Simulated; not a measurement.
# Lattice vibrations of Al$_{3}$GaN$_{4}$ at Γ

These are results of DFT PBE, scalar-relativistic, plane waves, PAW, not measurements. Settings: 420 eV plane-wave cutoff, Γ-centred 6×6×6 mesh, fixed occupations. No spin polarisation. Phonons by linear response, acoustic sum rule imposed.

Equilibrium structure at this level:
```
Al Ga N
1.0
     4.43865    0.00000    0.00000
     0.00000    4.43865    0.00000
     0.00000    0.00000    4.43865
Al Ga N
3 1 4
Cartesian
  2.2193 2.2193 0.0000
  2.2193 0.0000 2.2193
  0.0000 2.2193 2.2193
  0.0000 0.0000 0.0000
  3.3026 3.3026 1.1361
  3.3026 1.1361 3.3026
  1.1361 3.3026 3.3026
  1.1361 1.1361 1.1361
```

(1) Give the high-frequency dielectric tensor ε∞.

(2) Give the Born effective charges.

(3) How large is the static dielectric tensor with the ions free to move, and what share of it is ionic?

Results:

(1)
```
4.93 0.00 0.00
0.00 4.93 0.00
0.00 0.00 4.93
```

(2)
```tsv
atom	Z*xx	Z*yy	Z*zz	mean
Al (atom 1)	2.64	2.64	2.43	2.57
Ga (atom 4)	2.55	2.55	2.55	2.55
N (atom 5)	-2.57	-2.57	-2.57	-2.57
```

(3)
```
9.1 0.0 0.0
0.0 9.1 0.0
0.0 0.0 9.1
```
The ions give 46 % of its trace.

Whether Al3GaN4 exists in this form wasn't checked.

Cost: 1 run of about 4 core-minutes, on Arm Neoverse V1 (shared hosts).